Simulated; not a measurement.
LuTe: single point with PBE

The system is LuTe.

```
Lu Te
1.0
     0.00000    2.98050    2.98050
     2.98050    0.00000    2.98050
     2.98050    2.98050    0.00000
Lu Te
1 1
Cartesian
  0.0000 0.0000 0.0000
  2.9805 2.9805 2.9805
```

```json
{
 "Program": "unnamed code",
 "Task": "single point",
 "Functional": "PBE",
 "Potentials or basis": "all-electron LAPW, scalar-relativistic",
 "Cutoff": "230 eV (chosen from the basis error)",
 "Basis error allowed": "0.001 eV/atom",
 "k mesh": "8 × 8 × 8",
 "Occupations": "gaussian, width 0.05 eV",
 "Spin": "no spin polarisation"
}
```

```json
{
  "Pressure": "3.2 GPa",
  "Band gap on the k mesh": "none (metal or under the smearing width)"
}
```

Levels at points of the mesh, in eV from the Fermi level:
```
             k point  band 27  band 28  band 29  band 30  band 31  band 32  band 33  band 34
  (0.00, 0.00, 0.00)    -2.15    -2.15    -2.15    -0.22    -0.22    -0.22     0.51     0.51
 (0.00, 0.00, -0.50)    -6.24    -4.34    -4.34     1.52     1.98     2.13     2.13     4.46
(0.00, -0.50, -0.50)    -5.67    -3.54    -3.54    -2.06     0.21     1.57     3.06     3.06
```

Run time: 9.6 s on 1 thread of Arm Neoverse V2, with other jobs on the host, peak memory 0.33 GiB.

The run has no spin-orbit coupling, so splittings on Lu, Te are missing.
